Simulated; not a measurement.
# Li2Se with Te replacing Se: do the settings matter for the field gradients?

Cell: a supercell of Li2Se (antifluorite type, Fm-3m) built from a computed structure from the Materials Project (it need not be an observed phase), with all atoms left at the host's positions.

Space group Fm-3m (No. 225); a = 11.9042 Å.

```csv
site,Wyckoff,site symmetry,x,y,z
Li1,32f,.3m,0.3750,0.3750,0.3750
Li4,32f,.3m,0.8750,0.6250,0.6250
Te,4a,m-3m,0.0000,0.0000,0.0000
Se18,24d,m.mm,0.2500,0.2500,0.0000
Se24,4b,m-3m,0.5000,0.5000,0.5000
```

One atom of each set is listed; the run and its k-mesh use a cell of 24 atoms with edges of 8.42, 8.42, 8.42 Å.

Reference run. Level of theory: DFT, PBE, plane waves and PAW, scalar-relativistic, 420 eV cutoff, Γ-centred 3×3×3 k-points, Fermi–Dirac smearing 0.01 eV.

**Question.** The input is changed as follows: `scf.lower_state_search`: not typed → off; `kpoints.mp_grid.shift`: not typed → [0.5, 0.5, 0.5]. What happens to V_zz (10²¹ V/m²) and η?

**Answer.** 

```
site  V_zz reference  η reference  V_zz changed  η changed
  Te            0.00            –         0.066       0.00
Se18           -0.14         0.95          0.17       0.79
Se20           -0.14         0.95         -0.14       0.74
Se24            0.00            –         0.027       0.00
```

The largest change of V_zz along a kept axis is on Te, from 0.00 to 0.066. Where |V_zz| stays above 0.1 and the axes keep their order, η moves most on Se20, from 0.95 to 0.74. On Se18 the largest principal value lies along another axis in the second run, so the two V_zz can't be compared directly. Sites with |V_zz| of 0.02 or less aren't listed. SCF iterations: 6 and 6. New warnings: symmetry narrowed by mesh.

On the reference run: The defect repeats with the cell of 24 atoms, so it feels its images: sites between two images don't show the values beside a lone defect, and zeros or small values of η there can come from the images' arrangement. The neighbours have not yet relaxed around the defect (largest force 0.51 eV/Å), so a real crystal will differ.

Run times: of two timed runs behind this (inputs of 24 atoms), the shorter needed 42 s of wall time and the longer 60 s, on one thread of Arm Neoverse N1. Launch command: `dft run input.yaml --threads 1 --pin off --max-ram 3072MiB --backend cpu --events-out ev --progress --plain --runs-dir out`. The machines were shared, and the program was a development build.
